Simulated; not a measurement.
# GaSb (F-43m): a single-point run

The task is a single-point run on GaSb (F-43m). The structure is shown as the input types it.

The COD entry's cell or inner coordinates are ideal or old and differ from later refinements, so a difference from it is no clean test against experiment.

Method: DFT r2SCAN, scalar-relativistic, plane waves, PAW.

2 further runs of the same task are left out: 1 that didn't finish, 1 set aside as unsound or not needed.

## (1) Starting point

Symmetry: F-43m, No. 216, cubic system. Conventional cell: a = 6.131 Å, b = 6.131 Å, c = 6.131 Å, α = 90.00°, β = 90.00°, γ = 90.00°. Ga (site symmetry -43m) has 4 Sb at 2.65 Å as nearest neighbours. Sb (site symmetry -43m) has 4 Ga at 2.65 Å as nearest neighbours.

As a file:

```cif
data_structure
_symmetry_space_group_name_H-M 'P 1'
_symmetry_Int_Tables_number 1
_cell_length_a 4.3355
_cell_length_b 4.3355
_cell_length_c 4.3355
_cell_angle_alpha 60.000
_cell_angle_beta 60.000
_cell_angle_gamma 60.000
_cell_volume 57.63
loop_
_atom_site_label
_atom_site_type_symbol
_atom_site_fract_x
_atom_site_fract_y
_atom_site_fract_z
_atom_site_occupancy
Ga1 Ga 0.00000 0.00000 0.00000 1
Sb1 Sb 0.75000 0.75000 0.75000 1
```

## (2) The calculation

Contents of input.yaml:

```yaml
crystal:
  lattice:
    - [0.0, 3.06568598, 3.06568598]
    - [3.06568598, 0.0, 3.06568598]
    - [3.06568598, 3.06568598, 0.0]
  atoms:
    - { symbol: Ga, position: [0.0, 0.0, 0.0] }
    - { symbol: Sb, position: [0.75, 0.75, 0.75] }
basis:
  ecutwfc: 500
  ecutrho_ratio: 4
kpoints:
  mp_grid: { grid: [10, 10, 10] }
hamiltonian:
  xc: r2scan
scf:
  occupations: { method: gaussian, width: 0.05 }
  max_iter: 100
output:
  forces: true
  stress: true
magnetization:
  spin_polarized: true
  initial_magnetization: 40
```

Command:

```console
$ dft run input.yaml --threads 4 --pin off --max-ram 7168MiB --backend cpu --events-out ev --progress --plain --runs-dir out
```

**Question.** How will this run end, and is anything wrong with its input?

The program finished normally, with warnings (seeded moment not kept, stability check not made). Its log warns: «the starting moments were not kept: the SCF closed with an absolute magnetisation of 1.6e-6 μB, where they sum to 40 μB in size (2 sites) ...»

Look at the input: magnetization.spin_polarized is true; magnetization.initial_magnetization is 40. What could go wrong: unrealistic starting moment. The run ends with a total moment of 0.00 μB. It still converged here, which does not make the setting sound.

To check: delete magnetization.spin_polarized and magnetization.initial_magnetization (the default then holds).

Of two timed runs behind this (inputs of 2 atoms), the shorter took 3.4 s of wall time and the longer 34 s, on 4 threads of Arm Neoverse V2. For example: r2SCAN single point, 3.4 s. The hosts were shared, so the times are rough. The program was a development build.
